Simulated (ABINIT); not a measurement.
# LaN (P4/nmm) in ABINIT: a series of runs

The runs below take LaN through relaxation of cell and atoms, with PBEsol, LDA.

Program: ABINIT 10.8.3 (patched build). These are calculated values, not measurements. Logs are shortened: lines on timing, memory, paths and dates and some standing lists are left out, and cuts for length are marked. The log counts tension as positive stress, the text compression.

**1. The crystal as given**

The structure is tetragonal, space group P4/nmm (No. 129). Conventional cell: a = 4.458 Å, b = 4.458 Å, c = 3.756 Å, α = 90.00°, β = 90.00°, γ = 90.00°. La (site symmetry 4mm) has 4 N at 2.44 Å as nearest neighbours. N (site symmetry -4m2) has 4 La at 2.44 Å as nearest neighbours.

The cell comes from a database or a generator and needn't be the stable form of this composition.

**2. Relaxation of cell and atoms, PBEsol**

The input, run.abi:

```
# Pseudopotentials
pp_dirpath "./"
pseudos "La.GGA_PBE-JTH.xml, N.GGA_PBE-JTH.xml"

# Structure
acell 3*1.0
rprim
     8.4253155808     0.0000000000     0.0000000000
     0.0000000000     8.4253155808     0.0000000000
     0.0000000000     0.0000000000     7.0980173042
ntypat 2
znucl 57 7
natom 4
typat 1 1 2 2
xred
     0.0000000000     0.5000000000     0.7385100000
     0.5000000000     0.0000000000     0.2614900000
     0.0000000000     0.0000000000     0.0000000000
     0.5000000000     0.5000000000     0.0000000000
chkprim 0
chksymtnons 0
tolsym 1.0e-6

# Plane-wave basis
ecut 26.0
pawecutdg 48.0
pawxcdev 0

# k points
kptopt 1
ngkpt 4 4 5
nshiftk 1
shiftk 0.0 0.0 0.0

# Exchange and correlation
ixc -116133

# Bands and occupations
nband 23
occopt 3
tsmear 0.05 eV

# SCF cycle
nstep 100
tolvrs 1.0e-9

# Output
iomode 3
prtwf 0
prtden 0
prteig 0
prtebands 0
enunit 1
prtvol 2

# Relaxation
ionmov 2
ntime 60
tolmxf 5.0e-5
optcell 2
dilatmx 1.08
ecutsm 0.5
```

Potentials or basis: JTH PAW PBE v2.0.

On the command line:

```sh
abinit run.abi > log 2>&1
```

run.abo:

```text
.Version 10.8.3 of ABINIT
 Symmetries : space group P4/n m m (#129); Bravais tP (primitive tetrag.)
================================================================================
 Values of the parameters that define the memory need of the present run
     intxc =       0    ionmov =       2      iscf =      17    lmnmax =      32
     lnmax =       8     mgfft =      45  mpssoang =       4    mqgrid =    3001
     natom =       4  nloc_mem =       2    nspden =       1   nspinor =       1
    nsppol =       1      nsym =      16    n1xccc =       1    ntypat =       2
    occopt =       3   xclevel =       2
       mpw =        4032          nfft =       72900          nkpt =          18
 PAW method is used; the additional fine FFT grid is defined by:
   mgfftf=        60    nfftf =    172800
================================================================================
================================================================================

--------------------------------------------------------------------------------
------------- Echo of variables that govern the present computation ------------
--------------------------------------------------------------------------------
 -outvars: echo values of preprocessed input variables --------
            acell      1.0000000000E+00  1.0000000000E+00  1.0000000000E+00 Bohr
              amu      1.38905500E+02  1.40067400E+01
          chkprim           0
      chksymtnons           0
          dilatmx      1.08000000E+00
             ecut      2.60000000E+01 Hartree
           ecutsm      5.00000000E-01 Hartree
           enunit           1
           ionmov           2
              ixc     -116133
         kptrlatt        4    0    0      0    4    0      0    0    5
          kptrlen      3.37012623E+01
            natom           4
            nband          23
            ngfft          45      45      36
          ngfftdg          60      60      48
             nkpt          18
            nstep         100
             nsym          16
            ntime          60
           ntypat           2
           occopt           3
          optcell           2
        pawecutdg      4.80000000E+01 Hartree
         pawxcdev           0
           prtden           0
        prtebands           0
           prteig           0
           prtvol           2
            prtwf           0
            rprim      8.4253155808E+00  0.0000000000E+00  0.0000000000E+00
                       0.0000000000E+00  8.4253155808E+00  0.0000000000E+00
                       0.0000000000E+00  0.0000000000E+00  7.0980173042E+00
          spgroup         129
           tolsym      1.00000000E-06
           tolvrs      1.00000000E-09
           tsmear      1.83746611E-03 Hartree
            typat      1  1  2  2
           useylm           1
           xangst      0.0000000000E+00  2.2292424985E+00  2.7739240557E+00
                       2.2292424985E+00  0.0000000000E+00  9.8218494174E-01
                       0.0000000000E+00  0.0000000000E+00  0.0000000000E+00
                       2.2292424985E+00  2.2292424985E+00  0.0000000000E+00
            xcart      0.0000000000E+00  4.2126577904E+00  5.2419567593E+00
                       4.2126577904E+00  0.0000000000E+00  1.8560605449E+00
                       0.0000000000E+00  0.0000000000E+00  0.0000000000E+00
                       4.2126577904E+00  4.2126577904E+00  0.0000000000E+00
             xred      0.0000000000E+00  5.0000000000E-01  7.3851000000E-01
                       5.0000000000E-01  0.0000000000E+00  2.6149000000E-01
                       0.0000000000E+00  0.0000000000E+00  0.0000000000E+00
                       5.0000000000E-01  5.0000000000E-01  0.0000000000E+00
            znucl       57.00000    7.00000

================================================================================

 chkinp: Checking input parameters for consistency.

================================================================================
== DATASET  1 ==================================================================

--- !DatasetInfo
iteration_state: {dtset: 1, }
dimensions: {natom: 4, nkpt: 18, mband: 23, nsppol: 1, nspinor: 1, nspden: 1, mpw: 4032, }
cutoff_energies: {ecut:  26.0, pawecutdg:  48.0, }
electrons: {nelect:   3.20000000E+01, charge:   0.00000000E+00, occopt:   3.00000000E+00, tsmear:   1.83746611E-03, }
meta: {optdriver: 0, ionmov: 2, optcell: 2, iscf: 17, paral_kgb: 0, }
...

 Real(R)+Recip(G) space primitive vectors, cartesian coordinates (Bohr,Bohr^-1):
[... 1382 lines left out ...]
    4     -0.00000000000000     0.00000000000000     0.00000000000000
 frms,max,avg= 8.9368056E-07 2.1890614E-06   0.000E+00  0.000E+00  0.000E+00 h/b

 cartesian forces (eV/Angstrom) at end:
    1     -0.00000000000000    -0.00000000000000     0.00011256606070
    2      0.00000000000000     0.00000000000000    -0.00011256606070
    3      0.00000000000000    -0.00000000000000     0.00000000000000
    4     -0.00000000000000     0.00000000000000     0.00000000000000
 frms,max,avg= 4.5954902E-05 1.1256606E-04   0.000E+00  0.000E+00  0.000E+00 e/A
 length scales=  8.320107898441  8.320107898441  6.843644165938 bohr
              =  4.402811489122  4.402811489122  3.621500529687 angstroms
 Fermi (or HOMO) energy (eV) =   5.77594   Average Vxc (eV)= -11.49944
 Eigenvalues (   eV  ) for nkpt=  18  k points:
 kpt#   1, nband= 23, wtk=  0.01250, kpt=  0.0000  0.0000  0.0000 (reduced coord)
 -26.24984  -25.74238  -10.65372  -10.65372  -10.30951   -9.21315   -9.21315   -9.05352
  -7.29131   -6.41497    2.04419    3.84610    3.84610    3.93353    4.82689    4.82689
   6.42094    7.19625    7.57074    8.18162    8.46022    8.46022    8.70093
 kpt#   2, nband= 23, wtk=  0.05000, kpt=  0.2500  0.0000  0.0000 (reduced coord)
 -26.17000  -25.81010  -10.96023  -10.46153  -10.44708   -9.67830   -9.44484   -9.19097
  -6.45162   -5.62663    2.43833    3.31888    3.60447    3.91329    4.40574    4.55278
   7.10710    7.34101    7.51404    7.96824    8.10869    8.46634    8.61629
 kpt#   3, nband= 23, wtk=  0.02500, kpt=  0.5000  0.0000  0.0000 (reduced coord)
 -25.98401  -25.98401  -10.99483  -10.99483   -9.97287   -9.97287   -9.52846   -9.52846
  -5.34673   -5.34673    2.83612    2.83612    3.90696    3.90696    4.07379    4.07379
   7.10720    7.10720    7.80179    7.80179    8.04454    8.04454    9.04487
 kpt#   4, nband= 23, wtk=  0.05000, kpt=  0.2500  0.2500  0.0000 (reduced coord)
 -26.10897  -25.85353  -11.49851  -11.05462   -9.92491   -9.75158   -9.26090   -9.14345
  -5.86447   -5.21102    2.85365    2.93886    3.33289    3.45643    3.54046    5.05946
   6.98721    7.43759    7.85255    8.06607    8.16405    8.59725    8.75904
 kpt#   5, nband= 23, wtk=  0.05000, kpt=  0.5000  0.2500  0.0000 (reduced coord)
[... 40 lines left out ...]
 -25.88436  -25.88436  -11.50736  -11.50736   -9.80757   -9.80757   -9.54383   -9.54383
  -5.81088   -5.81088    2.56631    2.56631    3.03235    3.03235    3.75050    3.75050
   8.36071    8.36071    8.69051    8.69051    8.74044    8.74044    8.98651
 kpt#  16, nband= 23, wtk=  0.10000, kpt=  0.2500  0.2500  0.4000 (reduced coord)
 -25.92985  -25.83886  -11.48001  -10.75079  -10.73363   -9.87529   -9.68287   -9.53281
  -5.76332   -5.38152    1.78483    2.27777    3.37235    3.41689    3.92404    4.52701
   8.03927    8.30632    8.45490    8.50065    8.71392    8.80053    8.81581
 kpt#  17, nband= 23, wtk=  0.10000, kpt=  0.5000  0.2500  0.4000 (reduced coord)
 -25.87454  -25.87454  -11.36163  -11.36163  -10.27501  -10.27501   -9.68246   -9.68246
  -5.22165   -5.22165    2.53099    2.53099    3.64066    3.64066    4.02874    4.02874
   8.14904    8.14904    8.37860    8.37860    8.71915    8.71915    8.82264
 kpt#  18, nband= 23, wtk=  0.02500, kpt=  0.5000  0.5000  0.4000 (reduced coord)
 -25.86468  -25.86468  -11.22916  -11.22916  -10.45746  -10.45746  -10.02595  -10.02595
  -4.70789   -4.70789    3.31925    3.31925    3.80493    3.80493    3.90145    3.90145
   7.94801    7.94801    8.02903    8.02903    8.70566    8.70566    8.71795
 Total charge density [el/Bohr^3]
)     Maximum=    5.2247E-01  at reduced coord.    0.9500    0.9667    0.0000
)Next maximum=    5.2247E-01  at reduced coord.    0.0500    0.9667    0.0000
)     Minimum=   -4.9435E-03  at reduced coord.    0.5000    0.0000    0.2917
)Next minimum=   -4.9435E-03  at reduced coord.    0.0000    0.5000    0.7083
   Integrated=    3.2000E+01

--- !EnergyTerms
iteration_state     : {dtset: 1, itime: 11, icycle: 1, }
comment             : Components of total free energy in Hartree
kinetic             :  3.14634862230948E+01
hartree             :  9.55671033765348E+00
xc                  : -2.62740079832697E+01
Ewald energy        : -7.95303517824947E+01
psp_core            :  9.00306104844764E+00
local_psp           : -3.33701309290430E+01
PAW spherical_terms :  4.93451091981833E+00
internal            : -8.42167221657932E+01
'-kT*entropy'       : -3.41784400719727E-09
total_energy        : -8.42167221692110E+01
total_energy_eV     : -2.29165375531687E+03
...

--- !EnergyTermsDC
iteration_state     : {dtset: 1, itime: 11, icycle: 1, }
comment             : '"Double-counting" decomposition of free energy'
band_energy         : -7.65952806860294E+00
Ewald energy        : -7.95303517824947E+01
psp_core            :  9.00306104844764E+00
xc_dc               : -1.24202899652930E+01
PAW spherical_terms :  6.39039225185804E+00
internal            : -8.42167165160850E+01
'-kT*entropy'       : -3.41784400719727E-09
total_energy_dc     : -8.42167165195028E+01
total_energy_dc_eV  : -2.29165360158048E+03
...

--- !EnergyTermsWithPAWCore
iteration_state     : {dtset: 1, itime: 11, icycle: 1, }
comment             : 'Components of total free energy, including PAW core contributions'
Total energy        : -1.70897310745165E+04
Total energy DC     : -1.70897310688668E+04
Total energy (eV)   : -4.65035273108612E+05
Total energy DC (eV): -4.65035272954876E+05
...

 rms coord change=  6.3893E-03   atom, delta coord (reduced):
     1       -0.000000000000      0.000000000000     -0.015650540304
     2        0.000000000000      0.000000000000      0.015650540304
     3       -0.000000000000      0.000000000000     -0.000000000000
     4        0.000000000000      0.000000000000     -0.000000000000

 Cartesian components of stress tensor (hartree/bohr^3)
  sigma(1 1)=  1.03874714E-07  sigma(3 2)=  0.00000000E+00
  sigma(2 2)=  1.03874714E-07  sigma(3 1)=  0.00000000E+00
  sigma(3 3)= -4.88608733E-08  sigma(2 1)=  0.00000000E+00

-Cartesian components of stress tensor (GPa)         [Pressure= -1.5582E-03 GPa]
- sigma(1 1)=  3.05609959E-03  sigma(3 2)=  0.00000000E+00
- sigma(2 2)=  3.05609959E-03  sigma(3 1)=  0.00000000E+00
- sigma(3 3)= -1.43753652E-03  sigma(2 1)=  0.00000000E+00

== END DATASET(S) ==============================================================
================================================================================

 -outvars: echo values of variables after computation  --------
            acell      8.3201078984E+00  8.3201078984E+00  6.8436441659E+00 Bohr
           etotal     -8.4216716520E+01
            fcart     -1.2136164230E-29 -1.2088757339E-29  2.1890613534E-06
                       1.2136164230E-29  1.2088757339E-29 -2.1890613534E-06
                       1.2136164230E-29 -1.2088757339E-29  1.0587911472E-22
                      -1.2136164230E-29  1.2088757339E-29  1.0587912210E-22
           strten      1.0387471383E-07  1.0387471384E-07 -4.8860873347E-08
                       0.0000000000E+00  0.0000000000E+00  0.0000000000E+00
           xangst     -1.3770410215E-29  2.2014057446E+00  2.6178359162E+00
                       2.2014057446E+00  1.3881261481E-29  1.0036646135E+00
                      -9.9618563558E-30  9.3311108677E-30 -1.3776296034E-18
                       2.2014057446E+00  2.2014057446E+00 -1.3776296036E-18
             xred     -3.1276402018E-30  5.0000000000E-01  7.2285945970E-01
                       5.0000000000E-01  3.1528175838E-30  2.7714054030E-01
                      -2.2626125103E-30  2.1193528024E-30 -3.8040298273E-19
                       5.0000000000E-01  5.0000000000E-01 -3.8040298278E-19
 Calculation completed.
```

It took 12 min on 1 thread of Arm Neoverse V2, shared host; peak memory 0.22 GiB.

What came out:

- Free energy: -2291.6536 eV
- Relaxed volume: 17.55 Å³/atom
- Relaxed cell: a = 4.403 Å, b = 4.403 Å, c = 3.622 Å, α = 90.00°, β = 90.00°, γ = 90.00°
- Space group after relaxing (to 0.05 Å): P4/nmm (No. 129)
- Energy gained by relaxing: 10.9 meV/atom
- Ionic steps: 11
- Pressure after relaxing: 0.0 GPa
- Band gap on the k mesh: 1.36 eV, indirect (least direct gap 1.59 eV)
- Valence electrons inside the program's atomic spheres: La 8.08; N 2.50

The path:
| step | energy change (eV) | largest force (eV/Å) | pressure (GPa) | volume (Å³) |
| --- | --- | --- | --- | --- |
| 1 | 0.0000 | 0.0676 | -3.34 | 74.66 |
| 2 | -0.0134 | 0.0606 | -2.19 | 73.90 |
| 3 | -0.0241 | 0.2781 | -0.03 | 72.48 |
| 4 | -0.0258 | 0.2707 | 0.07 | 72.30 |
| 5 | -0.0402 | 0.0199 | 0.54 | 70.34 |
| 6 | -0.0414 | 0.0269 | 0.13 | 70.45 |
| 7 | -0.0425 | 0.0626 | -0.25 | 70.50 |
| 8 | -0.0432 | 0.0578 | -0.31 | 70.41 |
| 9 | -0.0436 | 0.0247 | -0.16 | 70.27 |
| 10 | -0.0437 | 0.0041 | -0.03 | 70.21 |
| 11 | -0.0437 | 0.0001 | 0.00 | 70.20 |

Final structure:
```yaml
crystal:
  lattice:
    - [4.40281, 0.00000, 0.00000]
    - [0.00000, 4.40281, 0.00000]
    - [0.00000, 0.00000, 3.62150]
  atoms:
    - { symbol: La, position: [0.00000, 0.50000, 0.72286] }
    - { symbol: La, position: [0.50000, 0.00000, 0.27714] }
    - { symbol: N, position: [0.00000, 0.00000, 0.00000] }
    - { symbol: N, position: [0.50000, 0.50000, 0.00000] }
```

Caveat: the PAW data sets were made with another functional, which shifts forces and pressure a little; spin-orbit coupling is left out, which moves the levels of the heavy elements; an odd mesh through Γ misses points on the zone boundary, where band edges often lie.

**3. Relaxation of cell and atoms, LDA**

run.abi: that of step 2 with these lines changed.

```diff
@@ -2,3 +2,3 @@
 pp_dirpath "./"
-pseudos "La.GGA_PBE-JTH.xml, N.GGA_PBE-JTH.xml"
+pseudos "La.LDA_PW-JTH.xml, N.LDA_PW-JTH.xml"
 
@@ -26,3 +26,2 @@
 pawecutdg 48.0
-pawxcdev 0
 
@@ -30,3 +29,3 @@
 kptopt 1
-ngkpt 4 4 5
+ngkpt 5 5 6
 nshiftk 1
@@ -35,3 +34,3 @@
 # Exchange and correlation
-ixc -116133
+ixc 7
```

Potentials or basis: JTH PAW LDA v2.0.

On the command line:

```sh
abinit run.abi > log 2>&1
```

run.abo:

```text
.Version 10.8.3 of ABINIT
 Symmetries : space group P4/n m m (#129); Bravais tP (primitive tetrag.)
================================================================================
 Values of the parameters that define the memory need of the present run
     intxc =       0    ionmov =       2      iscf =      17    lmnmax =      32
     lnmax =       8     mgfft =      45  mpssoang =       4    mqgrid =    3001
     natom =       4  nloc_mem =       2    nspden =       1   nspinor =       1
    nsppol =       1      nsym =      16    n1xccc =       1    ntypat =       2
    occopt =       3   xclevel =       1
       mpw =        4038          nfft =       72900          nkpt =          24
 PAW method is used; the additional fine FFT grid is defined by:
   mgfftf=        60    nfftf =    172800
================================================================================
================================================================================

[... 1547 lines left out ...]
================================================================================

 -outvars: echo values of variables after computation  --------
            acell      8.2519867622E+00  8.2519867622E+00  6.7192278571E+00 Bohr
           etotal     -8.4626754402E+01
            fcart      3.8238592860E-31  4.0628504914E-31 -1.7781878068E-06
                      -3.8238592860E-31 -4.5408329022E-31  1.7781878068E-06
                      -0.0000000000E+00  2.3899120538E-32 -0.0000000000E+00
                      -0.0000000000E+00  2.3899120538E-32 -0.0000000000E+00
           strten      3.5749585643E-07  3.5749585641E-07 -6.4097527938E-08
                       0.0000000000E+00  0.0000000000E+00  0.0000000000E+00
           xangst      2.3079240901E-30  2.1833816681E+00  2.5451199437E+00
                       2.1833816681E+00 -2.1322150266E-30  1.0105423108E+00
                       4.2640253206E-31  1.8205187634E-31  7.7555864097E-18
                       2.1833816681E+00  2.1833816681E+00  7.7555864097E-18
             xred      5.2852053394E-31  5.0000000000E-01  7.1579350386E-01
                       5.0000000000E-01 -4.8828270790E-31  2.8420649614E-01
                       9.7647273101E-32  4.1690346448E-32  2.1811932222E-18
                       5.0000000000E-01  5.0000000000E-01  2.1811932222E-18
 Calculation completed.
```

Wall time 14 min (1 thread of Arm Neoverse V1, shared host); peak memory 0.22 GiB.

Results:

```
Free energy                                           : -2302.8113 eV
Relaxed volume                                        : 16.95 Å³/atom
Relaxed cell                                          : a = 4.367 Å, b = 4.367 Å, c = 3.556 Å, α = 90.00°, β = 90.00°, γ = 90.00°
Space group after relaxing (to 0.05 Å)                : P4/nmm (No. 129)
Energy gained by relaxing                             : 29.1 meV/atom
Ionic steps                                           : 10
Pressure after relaxing                               : 0.0 GPa
Band gap on the k mesh                                : 1.19 eV, indirect (least direct gap 1.45 eV)
Valence electrons inside the program's atomic spheres : La 8.10; N 2.51
```

The path:
```tsv
step	energy change (eV)	largest force (eV/Å)	pressure (GPa)	volume (Å³)
1	0.0000	0.1893	-5.87	74.66
2	-0.0412	0.0470	-3.83	73.33
3	-0.0706	0.4457	-0.02	70.99
4	-0.0747	0.4249	0.03	70.79
5	-0.1114	0.0624	0.46	67.71
6	-0.1129	0.0654	-0.06	68.08
7	-0.1146	0.0551	-0.33	68.20
8	-0.1160	0.0228	-0.30	68.04
9	-0.1162	0.0045	-0.09	67.86
10	-0.1162	0.0001	-0.01	67.80
```

Final structure:
```yaml
crystal:
  lattice:
    - [4.36676, 0.00000, 0.00000]
    - [0.00000, 4.36676, 0.00000]
    - [0.00000, 0.00000, 3.55566]
  atoms:
    - { symbol: La, position: [0.00000, 0.50000, 0.71579] }
    - { symbol: La, position: [0.50000, 0.00000, 0.28421] }
    - { symbol: N, position: [0.00000, 0.00000, 0.00000] }
    - { symbol: N, position: [0.50000, 0.50000, 0.00000] }
```

Levels at points of the mesh, in eV from the valence-band top:
| k point | band 13 | band 14 | band 15 | band 16 | band 17 | band 18 | band 19 | band 20 |
| --- | --- | --- | --- | --- | --- | --- | --- | --- |
| (0.00, 0.00, 0.00) | -1.24 | -1.17 | -0.27 | -0.27 | 1.19 | 2.28 | 2.42 | 2.96 |
| (0.00, 0.00, 0.50) | -2.42 | -2.42 | -1.57 | -1.57 | 2.28 | 2.90 | 3.32 | 3.73 |

Caveat: spin-orbit coupling is left out, which moves the levels of the heavy elements; an odd mesh through Γ misses points on the zone boundary, where band edges often lie.
